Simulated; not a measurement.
The system is HfS2.

```
CELL_PARAMETERS angstrom
3.63966 0.00000 0.00000
-1.81983 3.15204 0.00000
0.00000 0.00000 6.05556
ATOMIC_POSITIONS crystal
Hf 0.00000 0.00000 0.00000
S 0.33333 0.66667 0.23605
S 0.66667 0.33333 0.76395
```

The cell is a database's computed one.

| Quantity | Value |
| --- | --- |
| Program | unnamed code |
| Task | relaxation of cell and atoms |
| Functional | PBEsol |
| Dispersion | D3(BJ) |
| Potentials or basis | built-in PAW |
| Cutoff | 420 eV (not typed: the program's choice for these potentials) |
| k mesh | 8 × 8 × 5 |
| Occupations | fermi-dirac, width 0.05 eV |
| Spin | no spin polarisation |

At the start: volume 23.16 Å³/atom.

Question: Where does the relaxation end?

Answer: It ends after 7 steps and the volume is 20.27 Å³/atom (-12.5 %); space group P-3m1 (No. 164, to 0.05 Å).

Step by step:
| step | energy change (eV) | largest force (eV/Å) | volume (Å³) |
| --- | --- | --- | --- |
| 1 | 0.0000 | 0.0005 | 69.47 |
| 2 | -0.0589 | 0.2781 | 60.09 |
| 3 | -0.1048 | 0.0897 | 61.22 |
| 4 | -0.1067 | 0.0159 | 60.44 |
| 5 | -0.1070 | 0.0049 | 60.70 |
| 6 | -0.1071 | 0.0004 | 60.81 |
| 7 | -0.1060 | 0.0001 | 60.81 |

Final structure:
```yaml
crystal:
  lattice:
    - [3.54900, 0.00000, 0.00000]
    - [-1.77450, 3.07353, 0.00000]
    - [0.00000, 0.00000, 5.57510]
  atoms:
    - { symbol: Hf, position: [0.00000, 0.00000, 0.00000] }
    - { symbol: S, position: [0.33333, 0.66667, 0.26182] }
    - { symbol: S, position: [0.66667, 0.33333, 0.73818] }
```

Caveat: the plane-wave basis is chosen anew once the cell has moved, so the energies of steps on either side of that aren't comparable; the PAW data sets come from PBE, with cores solved anew for the run's functional, which leaves a small shift of forces and pressure.

The PBEsol+D3(BJ) cell relaxation behind this (3 atoms in its input) took 23 s (wall time) on 2 threads of Intel Xeon at 2.7 GHz, with a peak memory of 0.42 GiB. Command: `dft run input.yaml --threads 2 --pin off --max-ram 5632MiB --backend cpu --events-out ev --progress --plain --runs-dir out`. The host was shared, and the program was a development build.
